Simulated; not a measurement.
A (001) slab of Al$_{2}$Ru (Fddd (No. 70)), 6 planes, outer planes Al2Ru (top) and Al2Ru (bottom), with 18 atoms (Al12Ru6) in a surface cell of A = 19.077 Å², as cut from the bulk:

```
CELL_PARAMETERS angstrom
4.67158 0.00000 0.00000
-2.26877 4.08367 0.00000
0.00000 0.00000 26.04426
ATOMIC_POSITIONS crystal
Al 0.17099 0.32901 0.28797
Al 0.82901 0.67099 0.28797
Ru 0.50000 0.00000 0.28797
Al 0.32901 0.67099 0.37278
Al 0.67099 0.32901 0.37278
Ru 0.00000 0.00000 0.37278
Al 0.67099 0.82901 0.45759
Al 0.32901 0.17099 0.45759
Ru 0.00000 0.50000 0.45759
Al 0.82901 0.17099 0.54241
Al 0.17099 0.82901 0.54241
Ru 0.50000 0.50000 0.54241
Al 0.17099 0.32901 0.62722
Al 0.82901 0.67099 0.62722
Ru 0.50000 0.00000 0.62722
Al 0.32901 0.67099 0.71203
Al 0.67099 0.32901 0.71203
Ru 0.00000 0.00000 0.71203
```

All numbers below come from DFT PBE, scalar-relativistic, plane waves, PAW. Cutoff 420 eV; k points 9×9×1 on the computed 18-atom cell (Γ-centred); Gaussian smearing, width 0.05 eV; no spin polarisation. The cell repeats along c with a dipole correction in the vacuum.

Against the same 18 atoms in the bulk, the slab as cut lies 4.734 eV higher and the relaxed slab 4.533 eV higher.

(1) Work out the surface energy before and after relaxation.

(2) What is the ideal work of this cut, per area?

Answers

(1) The slab has two faces, so γ = (E_slab − N·E_bulk)/(2A), the mean of both. As cut: 4.734/(2 × 19.077) = 0.1241 eV/Å², and 1 eV/Å² = 16.02 J/m², so γ = 1.99 J/m². Relaxed: 4.533/(2 × 19.077) = 0.1188 eV/Å² = 1.90 J/m². Relaxation recovers 4 % of the cost of cutting.

(2) Griffith's ideal work is 2γ: 3.98 J/m² if the new faces stay rigid, 3.81 J/m² if they relax. One thickness was run, 6 planes, so γ can still shift with it.

Wall times, where recorded: PBE cell relaxation (6 atoms), 22 s on 4 threads of Arm Neoverse V2; PBE single point (18 atoms), 2.8 min on 2 threads of AMD EPYC 7R43 (Zen 3); PBE relaxation (18 atoms), 13 min on 2 threads of AMD EPYC 7R43 (Zen 3). Launch command of the longest: `dft run input.yaml --threads 2 --pin off --max-ram 5120MiB --backend cpu --events-out ev --progress --plain --runs-dir out`. Each time covers all that its run computed. The hosts were shared, and the program was a development build.
